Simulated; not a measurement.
TlAgI2: reading a single point

```
CELL_PARAMETERS angstrom
-4.16839 4.16839 3.82852
4.16839 -4.16839 3.82852
4.16839 4.16839 -3.82852
ATOMIC_POSITIONS crystal
I 0.68200 0.18200 0.86400
I 0.18200 0.31800 0.50000
I 0.31800 0.81800 0.13600
I 0.81800 0.68200 0.50000
Tl 0.25000 0.25000 0.00000
Tl 0.75000 0.75000 0.00000
Ag 0.25000 0.75000 0.50000
Ag 0.75000 0.25000 0.50000
```

Single point with PBE, no spin polarisation. Cutoff 420 eV, PAW datasets, 5×5×5 Γ-centred k mesh, fermi-dirac filling (width 0.1 eV).

(1) Is the cell too large or too small?

(2) What do density and ELF say about some of the short contacts?

(3) What is the band gap?

(4) What is the character of the valence top and the conduction bottom?

(5) Is it stable against the elements?

(6) Are the atoms at rest?

(7) Give the Bader charges.

Origin: a database entry at a rescaled volume. Caveats: no spin-orbit coupling, which can shift this gap by tenths of an eV; the mesh misses a band edge that the path finds.

## Answers

(1) The pressure is 1.3 GPa (compression positive), so with the atoms held at these fractions the cell would first expand.

(2) I–Ag at 2.88 Å: least valence density 0.29 e/Å³ and ELF 0.24 there. Tl–I at 3.60 Å: least valence density 0.09 e/Å³ and ELF 0.11 there, a closed-shell (ionic or weak) contact. Tl–Tl at 3.83 Å: least valence density 0.04 e/Å³ and ELF 0.04 there, a closed-shell (ionic or weak) contact. These are pseudo-fields; inside the PAW spheres they differ from the all-electron ones.

(3) The gap is 1.42 eV, direct at the points sampled.

(4) Within 0.7 eV of the edges, the states project mainly on I p (73 %) and Ag d (21 %) below the gap and on Tl p (73 %) and I p (12 %) above it.

(5) -0.44 eV an atom against the elements' usual phases (free molecules for gases, crystals otherwise, with no correction for O₂ or N₂), so it is bound against them; other compounds may still compete. Relaxing would lower it.

(6) Nearly at rest: the largest force is 0.026 eV/Å.

(7) Bader charges in e: Tl +0.57, Ag +0.28, I -0.43. In the mean Tl gives up most and I takes most.

The run behind this (8 atoms in its input) needed 2.7 min of wall time on one thread (processor not recorded). The program was a development build.
